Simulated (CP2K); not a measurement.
The system is CuO.

```
Cu O
1.0
     2.99327    0.00000    0.00000
     1.49663    2.59225    0.00000
     1.49663    0.86408    4.88799
Cu O
2 2
Direct
  0.50389 0.47699 0.48801
  0.00389 0.97699 0.98801
  0.74611 0.77301 0.76199
  0.24611 0.27301 0.26199
```

The cell comes from a database or a generator and needn't be the stable form of this composition.

The cell isn't the ideal one: all O atoms moved 0.2 Å in one direction.

Program: CP2K 2026.2. Alike in all runs: no spin polarisation; cell all O atoms moved 0.2 Å in one direction; k mesh 10 × 10 × 6; smearing fermi-dirac 0.05 eV.

Task: Order these runs on this cell by their pressure, lowest first.
A. level PBE; potentials or basis POTENTIAL_UZH Cu GTH-PBE-q11, O GTH-PBE-q6; TZVP-MOLOPT-PBE-GTH basis; EPS_DEFAULT 1.0E-10; NGRIDS 5
B. level PBEsol; potentials or basis POTENTIAL_UZH Cu GTH-PBE-q11, O GTH-PBE-q6; TZVP-MOLOPT-PBE-GTH basis; EPS_DEFAULT 1.0E-10; NGRIDS 4; points a segment of the path (NPOINTS) 10; bands added on the path 6
C. level LDA; potentials or basis GTH_POTENTIALS Cu GTH-PADE-q11, O GTH-PADE-q6; TZVP-MOLOPT-PBE-GTH basis; EPS_DEFAULT 1.0E-9; NGRIDS 4; points a segment of the path (NPOINTS) 10; bands added on the path 2

Result: C (-7.8 GPa), B (0.2 GPa), A (8.6 GPa).

Caveats: the basis of atomic orbitals isn't converged, which shifts pressures, moduli and gaps; the run has no spin polarisation; the potentials were made for another functional, which shifts forces and pressure (some runs).

Wall times with 4 atoms in the input: PBE single point, 2.6 min; LDA band structure, 2.6 min; PBEsol band structure, 2.8 min. They ran on 2 MPI ranks of Arm Neoverse V2. Launch command of the longest: `OMP_NUM_THREADS=1 mpirun -n 2 cp2k.psmp -i cuo_bands.inp -o cuo_bands.out`. The times give a sense of scale, and aren't a controlled comparison. The hosts were shared with other jobs.
